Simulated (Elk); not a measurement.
GaN, 4 atoms in the cell. Symmetry: P6_3mc, No. 186, hexagonal system. Conventional cell: a = 3.180 Å, b = 3.180 Å, c = 5.166 Å, α = 90.00°, β = 90.00°, γ = 120.00°. Ga (site symmetry 3m) is surrounded by 4 N at 1.94 to 1.95 Å. N (site symmetry 3m) has 4 Ga at 1.94 to 1.95 Å as nearest neighbours. 

| Quantity | Value |
| --- | --- |
| Program | Elk 11.2.3 (patched build) |
| Task | band structure |
| Functional | TB-mBJ |
| Potentials or basis | APW+lo |
| rgkmax | 8 |
| k mesh | 10 × 10 × 5 |
| Occupations | fermi-dirac, width 0.05 eV |
| Spin | no spin polarisation |
| Band path | G-M-K-G-A-L-H-A |
| tasks | [0, 21] |
| Muffin-tin radii | N 1.49, Ga 1.99 bohr |
| gmaxvr | 14 |
| lmaxapw | 9 |
| lmaxo | 8 |
| nrmtscf | 1.5 |
| nempty | 8 |
| epsengy | 1e-05 |
| maxscl | 80 |
| metagga | yes |

Potentials or basis: APW+lo.

Run with:

```console
$ OMP_NUM_THREADS=4 elk
```

Hardware: 4 threads of Arm Neoverse V1 (shared host).

Estimate the wall time of this run.

Wall time 8.9 min on 4 threads of Arm Neoverse V1 (shared host), peak memory 0.41 GiB. Counts: scf iterations 38, k points 70, basis 579.
